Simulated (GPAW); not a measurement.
# SrC2 (I4/mmm) in GPAW: convergence with plane-wave cutoff (eV)

Aim: find how far plane-wave cutoff (eV) must go before the results for SrC2 settle, at r2SCAN. This setting moves, with any that are tied to it; all else stays.

Program: GPAW 26.7.0. These are calculated values, not measurements. Logs are shortened: lines on timing, memory, paths and dates and some standing lists are left out, and cuts for length are marked. The log counts tension as positive stress, the text compression.

## 1. The crystal as given

The structure is tetragonal, space group I4/mmm (No. 139). Conventional cell: a = 4.114 Å, b = 4.114 Å, c = 6.766 Å, α = 90.00°, β = 90.00°, γ = 90.00°. Around Sr (site symmetry 4/mmm) lie 10 C at 2.79 to 2.97 Å. C (site symmetry 4mm) is surrounded by 1 C at 1.19 Å.

## 2. With plane-wave cutoff (eV) 300

run.py

```python
from ase.dft.bandgap import bandgap
from ase.io import read, write
from ase.units import GPa
from gpaw import GPAW, PW

atoms = read('POSCAR')

calc = GPAW(mode=PW(300),
            xc='MGGA_X_R2SCAN+MGGA_C_R2SCAN',
            kpts={'size': (6, 6, 6), 'gamma': True},
            occupations={'name': 'fermi-dirac', 'width': 0.05},
            nbands=19,
            convergence={'density': 1e-05, 'energy': 1e-05},
            maxiter=100,
            txt='gpaw.txt')
atoms.calc = calc
energy = atoms.get_potential_energy()
forces = atoms.get_forces()
stress = atoms.get_stress()
calc.write('gs.gpw')
write('result.traj', atoms)
print(f'Energy: {energy:.6f} eV')
print('Forces (eV/A):')
print(forces.round(4))
print('Stress (GPa):', (stress / GPa).round(3))
print('Fermi level:', round(calc.get_fermi_level(), 4), 'eV')
print(f'Gap: {bandgap(calc)[0]:.4f} eV, direct: {bandgap(calc, direct=True)[0]:.4f} eV')
```

POSCAR

```
SrC2
1.0
   -2.0571500000      2.0571500000      3.3830000000
    2.0571500000     -2.0571500000      3.3830000000
    2.0571500000      2.0571500000     -3.3830000000
Sr C
1 2
Direct
    0.0000000000      0.0000000000      0.0000000000
    0.5880000000      0.5880000000      0.0000000000
    0.4120000000      0.4120000000      0.0000000000
```

Potentials or basis: GPAW PAW data sets (gpaw-data 1.2.1), pw.

Command:

```
$ OMP_NUM_THREADS=1 python run.py
```

gpaw.txt:

```text
__  _  _
 | _ |_)|_||  |
 |__||  | ||/\| - 26.7.0

Input parameters:
  mode=PW(ecut=300.0),
  convergence={'density': 1e-05, 'energy': 1e-05},
  kpts=MonkhorstPack(size=(6, 6, 6), gamma=True),
  maxiter=100,
  nbands=19,
  occupations=Occupations(name='fermi-dirac', width=0.05),
  xc=XC(name='MGGA_X_R2SCAN+MGGA_C_R2SCAN')

Diagonalizing LCAO Hamiltonian
Converting LCAO to pw mode

       C
       C

       Sr

Atoms  # Å, Bohr magnetons
|   | symbol |         x |        y |        z |    initial magnetic moments |
|---|--------|-----------|----------|----------|-----------------------------|
| 0 |     Sr |  0.000000 | 0.000000 | 0.000000 | ( 0.0000,  0.0000,  0.0000) |
| 1 |      C | -0.000000 | 0.000000 | 3.978408 | ( 0.0000,  0.0000,  0.0000) |
| 2 |      C | -0.000000 | 0.000000 | 2.787592 | ( 0.0000,  0.0000,  0.0000) |

Unit cell  # Å
| periodic |         x |         y |         z |  lengths |     angles |
|----------|-----------|-----------|-----------|----------|------------|
|      yes | -2.057150 |  2.057150 |  3.383000 | 4.461885 | 125.090300 |
|      yes |  2.057150 | -2.057150 |  3.383000 | 4.461885 | 125.090300 |
|      yes |  2.057150 |  2.057150 | -3.383000 | 4.461885 |  81.388520 |

Number of symmetries: 16
Symmetry operations  # r_c * U_cc + t_c -> r_c
|    | kind |            matrix            |
|----|------|------------------------------|
|  0 |  σ   |  1, 1, 1,  0, 0,-1,  0,-1, 0 |
|  1 |  C4  |  1, 1, 1,  0, 0,-1, -1, 0, 0 |
|  2 |  E   |  1, 0, 0,  0, 1, 0,  0, 0, 1 |
|  3 |  σ   |  1, 0, 0,  0, 1, 0, -1,-1,-1 |
|  4 |  σ   |  0, 1, 0,  1, 0, 0,  0, 0, 1 |
|  5 |  C2  |  0, 1, 0,  1, 0, 0, -1,-1,-1 |
|  6 |  C2  |  0, 0, 1, -1,-1,-1,  1, 0, 0 |
|  7 |  S4  |  0, 0, 1, -1,-1,-1,  0, 1, 0 |
|  8 |  C4  |  0, 0,-1,  1, 1, 1,  0,-1, 0 |
|  9 |  σ   |  0, 0,-1,  1, 1, 1, -1, 0, 0 |
| 10 |  σ   |  0,-1, 0, -1, 0, 0,  1, 1, 1 |
| 11 |  C2  |  0,-1, 0, -1, 0, 0,  0, 0,-1 |
| 12 |  C2  | -1, 0, 0,  0,-1, 0,  1, 1, 1 |
| 13 |  i   | -1, 0, 0,  0,-1, 0,  0, 0,-1 |
| 14 |  S4  | -1,-1,-1,  0, 0, 1,  1, 0, 0 |
| 15 |  C2  | -1,-1,-1,  0, 0, 1,  0, 1, 0 |

BZ-sampling:
  Number of BZ points: 216
  Number of IBZ points: 30

  Monkhorst-Pack size: [6, 6, 6]
  Monkhorst-Pack shift: [0.08333333333333333, 0.08333333333333333, 0.08333333333333333]

K-points  # in reciprocal-cell coordinates
|     |                                coordinates |     weight |
|-----|--------------------------------------------|------------|
|   0 | (  0.00000000,   0.00000000,   0.00000000) | 0.00462963 |
|   1 | (  0.16666667,  -0.16666667,   0.00000000) | 0.01851852 |
|   2 | (  0.16666667,  -0.16666667,   0.16666667) | 0.01851852 |
|   3 | (  0.16666667,   0.00000000,   0.00000000) | 0.03703704 |
|   4 | (  0.16666667,   0.16666667,  -0.16666667) | 0.00925926 |
|   5 | (  0.33333333,  -0.33333333,   0.00000000) | 0.01851852 |
|   6 | (  0.33333333,  -0.33333333,   0.16666667) | 0.03703704 |
|   7 | (  0.33333333,  -0.33333333,   0.33333333) | 0.01851852 |
|   8 | (  0.33333333,  -0.16666667,   0.00000000) | 0.07407407 |
|   9 | (  0.33333333,  -0.16666667,   0.16666667) | 0.03703704 |
| ... |                                            |            |
|  29 | (  0.50000000,   0.50000000,   0.50000000) | 0.00462963 |

Plane wave coefficients: 689
Cutoff: 300.0 eV

Spin-components: 1 (collinear spins)
Bands:           19
Projectors:      15
Spin-degeneracy: 2
Datatype:        complex128

Parallelization:
  kpt:    1
  domain: 1
  band:   1

Density:
  Valence electrons: 18.0
  Components: 1
  Grid points: [18 18 18]
  Charge: 0.0  # |e|

Potential:
  Grid points: [18 18 18]

species:
  Sr:
    name:    Strontium
    Z:       38.0
    valence: 10
    core:    28
    charge:  0.0  # [|e|]
    compensation charges:
      type: gauss
      rc: 0.40  # [Å]
      lmax: 2
    cutoffs:
      filter: 2.39  # [Å]
      core: 1.85  # [Å]
    projectors
    | kind |    occ | energy [eV] | rcut [Å] |
    |------|--------|-------------|----------|
    |   4s |  2.000 |     -40.883 |    1.291 |
    |   5s |  2.000 |      -3.525 |    1.291 |
    |   4p |  6.000 |     -22.826 |    1.291 |
    |    p |        |       4.386 |    1.291 |
    |    d |        |       0.000 |    1.254 |

    Using partial waves for Sr as LCAO basis

  C:
    name:    Carbon
    Z:       6.0
    valence: 4
    core:    2
    charge:  0.0  # [|e|]
    compensation charges:
      type: gauss
      rc: 0.20  # [Å]
      lmax: 2
    cutoffs:
      filter: 1.14  # [Å]
      core: 1.14  # [Å]
    projectors
    | kind |    occ | energy [eV] | rcut [Å] |
    |------|--------|-------------|----------|
    |   2s |  2.000 |     -13.751 |    0.635 |
    |   2p |  2.000 |      -5.284 |    0.635 |
    |    s |        |      13.461 |    0.635 |
    |    p |        |      21.927 |    0.635 |
    |    d |        |       0.000 |    0.635 |

    Using partial waves for C as LCAO basis

Reference energy: -88552.026239  # eV

eigensolver:
  PPCG
  Converge bands: occupied
  niter=2

density mixing:
  MSR1-Mixer
  Pratt-step length: 0.05
  Maximum mixing coefficient: 0.75
  Old densities: 10
  SVD Regularization: 0.005
  Good broyden scale: 1.0
  Trust region scale: 1.0
  Backstep threshold: 4.0
  History deletion threshold: 6.0
  Fourier metric: weight=20.0, sigma=0.015

occupation numbers:
  Fermi-Dirac:
    width: 0.0500  # eV

poisson solver:
  ecut: 2400.0  # eV

xc functional:
  name: MGGA_X_R2SCAN+MGGA_C_R2SCAN with 2 nearest neighbor stencil

convergence criteria:
- Maximum integral of absolute [dens]ity change: 1e-05 electrons / valence electron
- Maximum [total energy] change in last 3 cyles: 1e-05 eV / valence electron
- Maximum integral of absolute [eigenst]ate change: 4e-08 eV^2 / valence electron
maximum number of iterations: 100

SCF iterations
|iter     | |      energy | eigst |  dens |
|---------|-|-------------|-------|-------|
|iter:   1| |  -38.425775 | +0.16 |       |
|iter:   2| |  -33.484693 | -1.51 | -0.88 |
|iter:   3| |  -32.073450 | -0.65 | -0.90 |
|iter:   4| |  -31.412354 | -1.47 | -1.08 |
|iter:   5| |  -31.415286 | -2.82 | -1.70 |
|iter:   6| |  -31.414202 | -3.97 | -2.39 |
|iter:   7| |  -31.414172 | -5.21 | -2.96 |
|iter:   8| |  -31.414172c| -6.87 | -3.85 |
|iter:   9| |  -31.414172c| -8.43c| -4.43 |
|iter:  10| |  -31.414172c| -8.55c| -5.09c|

Converged in 10 steps
Energy contributions relative to reference atoms: (reference = -88552.026239)

Energy contributions:
  Kinetic:          16.274465
  Coulomb:         -12.786929
  Zero:             -0.291673
  External:          0.000000
  Xc:              -34.610035
  Entropy:          -0.000000
  Spinorbit:         0.000000
  ----------------------------
  Free energy:     -31.414172
  Extrapolated:    -31.414172

dipole moment: (-16.295027, -16.295027, 0.246402)  # |e|*Ang

Fermi level: 4.017
Eigenvalues  # (at kpt = [0.000, 0.000, 0.000])
| band index |      eig [eV] | occ [0-2] |
|------------|---------------|-----------|
|          0 |       -31.562 |     2.000 |
|          1 |       -12.957 |     2.000 |
|          2 |       -12.957 |     2.000 |
|          3 |       -12.824 |     2.000 |
|          4 |       -10.856 |     2.000 |
|          5 |         0.324 |     2.000 |
[... 9 lines left out ...]
|         15 |        13.393 |     0.000 |
|         16 |        14.245 |     0.000 |
|        ... |               |           |
|         18 |        17.549 |     0.000 |

Gap: 2.156 eV
Transition (v -> c):
  (s=0, k=29, n=8, [0.50, 0.50, 0.50]) -> (s=0, k=26, n=9, [0.50, 0.50, 0.00])
Direct/indirect transitions are different
Direct gap: 2.923 eV
Transition at: (s=0, k=26, n=8, [0.50, 0.50, 0.00])

Forces  # eV/Ang
|        x |        y |        z |
|----------|----------|----------|
|  0.00000 |  0.00000 |  0.00000 |  # Sr   0
|  0.00000 | -0.00000 |  7.13296 |  # C    1
| -0.00000 |  0.00000 | -7.13296 |  # C    2

Stress tensor  # eV/Ang^3
|         x |         y |         z |
|-----------|-----------|-----------|
|  0.076585 | -0.000000 |  0.000000 |
| -0.000000 |  0.076585 | -0.000000 |
|  0.000000 | -0.000000 | -0.039614 |

# Writing to gs.gpw (mode='')
```

Run time: 23 s. Hardware: 1 thread of Arm Neoverse V2, shared host; peak memory 0.2 GiB.

What came out:

```yaml
Free_energy: -31.4142 eV
Pressure: -6.1 GPa
Largest_force: 7.133 eV/Å
Band_gap_on_the_k_mesh: 2.16 eV, indirect (least direct gap 2.92 eV)
```

## 3. With plane-wave cutoff (eV) 350

run.py, as its differences from that of step 2:

```diff
@@ -7,3 +7,3 @@
 
-calc = GPAW(mode=PW(300),
+calc = GPAW(mode=PW(350),
             xc='MGGA_X_R2SCAN+MGGA_C_R2SCAN',
```

POSCAR is that of step 2.

Potentials or basis: GPAW PAW data sets (gpaw-data 1.2.1), pw.

Command:

```
$ OMP_NUM_THREADS=1 python run.py
```

Wall time 20 s (1 thread of Arm Neoverse V2, shared host); peak memory 0.2 GiB.

What came out:

```yaml
Free_energy: -32.2476 eV
Pressure: 0.1 GPa
Largest_force: 6.651 eV/Å
Band_gap_on_the_k_mesh: 2.23 eV, indirect (least direct gap 2.98 eV)
```

## 4. With plane-wave cutoff (eV) 400

run.py, as its differences from that of step 3:

```diff
@@ -7,3 +7,3 @@
 
-calc = GPAW(mode=PW(350),
+calc = GPAW(mode=PW(400),
             xc='MGGA_X_R2SCAN+MGGA_C_R2SCAN',
```

POSCAR is that of step 3.

Command:

```
$ OMP_NUM_THREADS=1 python run.py
```

It took 36 s on 1 thread of Arm Neoverse V2, shared host; peak memory 0.21 GiB.

Results:

```
Free energy            : -32.5919 eV
Pressure               : 3.6 GPa
Largest force          : 6.266 eV/Å
Band gap on the k mesh : 2.27 eV, indirect (least direct gap 3.00 eV)
```

## 5. With plane-wave cutoff (eV) 500

run.py, as its differences from that of step 4:

```diff
@@ -7,3 +7,3 @@
 
-calc = GPAW(mode=PW(400),
+calc = GPAW(mode=PW(500),
             xc='MGGA_X_R2SCAN+MGGA_C_R2SCAN',
```

POSCAR is that of step 4.

Command:

```
$ OMP_NUM_THREADS=1 python run.py
```

Wall time 44 s (1 thread of Arm Neoverse V2, shared host); peak memory 0.22 GiB.

Results:

```yaml
Free_energy: -32.7517 eV
Pressure: 5.9 GPa
Largest_force: 6.050 eV/Å
Band_gap_on_the_k_mesh: 2.28 eV, indirect (least direct gap 3.01 eV)
```

## 6. With plane-wave cutoff (eV) 600

run.py, as its differences from that of step 5:

```diff
@@ -7,3 +7,3 @@
 
-calc = GPAW(mode=PW(500),
+calc = GPAW(mode=PW(600),
             xc='MGGA_X_R2SCAN+MGGA_C_R2SCAN',
```

POSCAR is that of step 5.

Potentials or basis: GPAW PAW data sets (gpaw-data 1.2.1), pw.

Command:

```
$ OMP_NUM_THREADS=1 python run.py
```

It took 66 s on 1 thread of Arm Neoverse V2, shared host; peak memory 0.24 GiB.

Results (log left out):

```
Free energy            : -32.7660 eV
Pressure               : 6.2 GPa
Largest force          : 6.048 eV/Å
Band gap on the k mesh : 2.28 eV, indirect (least direct gap 3.01 eV)
```

## 7. With plane-wave cutoff (eV) 700

run.py, as its differences from that of step 6:

```diff
@@ -7,3 +7,3 @@
 
-calc = GPAW(mode=PW(600),
+calc = GPAW(mode=PW(700),
             xc='MGGA_X_R2SCAN+MGGA_C_R2SCAN',
```

POSCAR is that of step 6.

Command:

```
$ OMP_NUM_THREADS=1 python run.py
```

Wall time 73 s (1 thread of Arm Neoverse V2, shared host); peak memory 0.26 GiB.

The run converged. Its results:

```yaml
Free_energy: -32.7760 eV
Pressure: 6.1 GPa
Largest_force: 6.042 eV/Å
Band_gap_on_the_k_mesh: 2.28 eV, indirect (least direct gap 3.01 eV)
```

## 8. With plane-wave cutoff (eV) 800

run.py, as its differences from that of step 7:

```diff
@@ -7,3 +7,3 @@
 
-calc = GPAW(mode=PW(700),
+calc = GPAW(mode=PW(800),
             xc='MGGA_X_R2SCAN+MGGA_C_R2SCAN',
```

POSCAR is that of step 7.

Command:

```
$ OMP_NUM_THREADS=1 python run.py
```

Run time: 92 s. Hardware: 1 thread of Arm Neoverse V2, shared host; peak memory 0.28 GiB.

The run converged. Its results:

| Quantity | Value |
| --- | --- |
| Free energy | -32.7903 eV |
| Pressure | 6.0 GPa |
| Largest force | 6.042 eV/Å |
| Band gap on the k mesh | 2.28 eV, indirect (least direct gap 3.01 eV) |

## 9. With plane-wave cutoff (eV) 1000

run.py, as its differences from that of step 8:

```diff
@@ -7,3 +7,3 @@
 
-calc = GPAW(mode=PW(800),
+calc = GPAW(mode=PW(1000),
             xc='MGGA_X_R2SCAN+MGGA_C_R2SCAN',
```

POSCAR is that of step 8.

Potentials or basis: GPAW PAW data sets (gpaw-data 1.2.1), pw.

Command:

```
$ OMP_NUM_THREADS=1 python run.py
```

Run time: 2.6 min. Hardware: 1 thread of Arm Neoverse V2, shared host; peak memory 0.32 GiB.

Results (log left out):

| Property | Result |
| --- | --- |
| Free energy | -32.8122 eV |
| Pressure | 6.1 GPa |
| Largest force | 6.013 eV/Å |
| Band gap on the k mesh | 2.28 eV, indirect (least direct gap 3.01 eV) |

## 10. With plane-wave cutoff (eV) 1200

run.py, as its differences from that of step 9:

```diff
@@ -7,3 +7,3 @@
 
-calc = GPAW(mode=PW(1000),
+calc = GPAW(mode=PW(1200),
             xc='MGGA_X_R2SCAN+MGGA_C_R2SCAN',
```

POSCAR is that of step 9.

Command:

```
$ OMP_NUM_THREADS=1 python run.py
```

It took 2.5 min on 1 thread of Arm Neoverse V2, shared host; peak memory 0.35 GiB.

Results (log left out):

```yaml
Free_energy: -32.8194 eV
Pressure: 6.2 GPa
Largest_force: 6.006 eV/Å
Band_gap_on_the_k_mesh: 2.28 eV, indirect (least direct gap 3.01 eV)
```

## 11. Summary

```tsv
plane-wave cutoff (eV)	energy less the tightest run, at zero smearing (meV/atom)	pressure (GPa)	largest force (eV/Å)	gap on the mesh (eV)	SCF cycles	CPU time (s)	peak memory (GiB)
300	468.42	-6.06	7.133	2.156	10	23	0.2
350	190.62	0.10	6.651	2.231	10	20	0.2
400	75.85	3.62	6.266	2.267	10	36	0.21
500	22.57	5.94	6.050	2.280	10	44	0.22
600	17.82	6.19	6.048	2.279	10	66	0.24
700	14.47	6.09	6.042	2.280	10	73	0.26
800	9.71	6.04	6.042	2.281	10	92	0.28
1000	2.42	6.11	6.013	2.282	10	160	0.32
1200	0.00	6.18	6.006	2.283	10	150	0.35
```

Against the tightest run, the pressure stays within 0.1 GPa from 1000 on; the gap on the mesh stays within 0.01 eV from 500 on. Not settled before the last step: the energy (to 1 meV/atom), the largest force (to 0.005 eV/Å). The tightest run that finished is the yardstick and may itself not be fully converged.

Caveats: the PAW data sets were made with another functional, which shifts forces and pressure a little.
